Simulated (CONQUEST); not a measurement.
# LaBiS2O under changes of volume

One of the cells (23.311 Å³/atom); the others are scaled copies at fixed shape and fractional positions:

```
CELL_PARAMETERS angstrom
4.05550 0.00000 0.00000
0.00000 4.05550 0.00000
0.00000 0.00000 14.17327
ATOMIC_POSITIONS crystal
Bi 0.00000 0.50000 0.86777
Bi 0.50000 0.00000 0.13223
La 0.50000 0.00000 0.58774
La 0.00000 0.50000 0.41226
S 0.00000 0.50000 0.69020
S 0.50000 0.00000 0.30980
S 0.50000 0.00000 0.89002
S 0.00000 0.50000 0.10998
O 0.50000 0.50000 0.50000
O 0.00000 0.00000 0.50000
```

The cell is a database's computed one.

* Program: CONQUEST 1.3
* Functional: PBE
* Potentials or basis: PseudoDojo NC PBE, SZP, grid of 48 × 48 × 160 points
* k mesh: 7 × 7 × 2
* Occupations: fermi-dirac, width 0.05 eV
* Spin: no spin polarisation

| volume (Å³/atom) | energy over the lowest point (meV/atom) | pressure (GPa) | gap on the mesh (eV) | largest force (eV/Å) |
| --- | --- | --- | --- | --- |
| 21.912 | 90.55 | 11.8 | 1.18 | 2.626 |
| 22.378 | 59.90 | 9.2 | 1.15 | 2.244 |
| 22.845 | 36.48 | 6.9 | 1.10 | 1.892 |
| 23.311 | 19.33 | 4.9 | 1.05 | 1.556 |
| 23.777 | 7.76 | 3.1 | 1.01 | 1.261 |
| 24.243 | ? | ? | ? | ? |
| 24.709 | 0.00 | -0.2 | 0.93 | 0.706 |

What does the run at 24.243 Å³/atom give?

Energy over the lowest point 1.50 meV/atom; pressure 1.3 GPa; gap on the mesh 0.97 eV; largest force 0.975 eV/Å.

Worked out: A Birch-Murnaghan fit of order 3 (a polynomial in V^(-2/3)) to the other rows has its minimum at 24.64 Å³/atom with B0 = V·E''(V) = 78 GPa and B' = 4.3 at fixed shape and positions, which overstates the stiffness. It gives 1.57 meV/atom at 24.243 Å³/atom, against the run's 1.50, and -dE/dV = 1.3 GPa, against 1.3. A straight line through the other rows of the gap, of slope -2.14 eV per unit of ln V, gives 0.97 eV, against the run's 0.97.

Energies are extrapolated to zero smearing.

Caveats: the atomic basis is small; spin-orbit coupling is left out, which as a rule narrows the gap of such compounds by several tenths of an eV; an odd mesh through Γ misses points on the zone boundary, where band edges often lie; the basis of atomic orbitals isn't converged, which shifts pressures, moduli and gaps; forces of over 1 eV/Å show positions far from the minimum, so gaps and moduli don't describe the material at rest (some runs).

Time and hardware: 7 timed runs behind this (PBE equation of state) took 3.2 to 3.7 min of wall time each (median 3.5 min), on one thread of Intel Xeon Platinum 8488C (Sapphire Rapids). Launch command: `OMP_NUM_THREADS=1 Conquest`. The hosts were shared, so the times are rough.
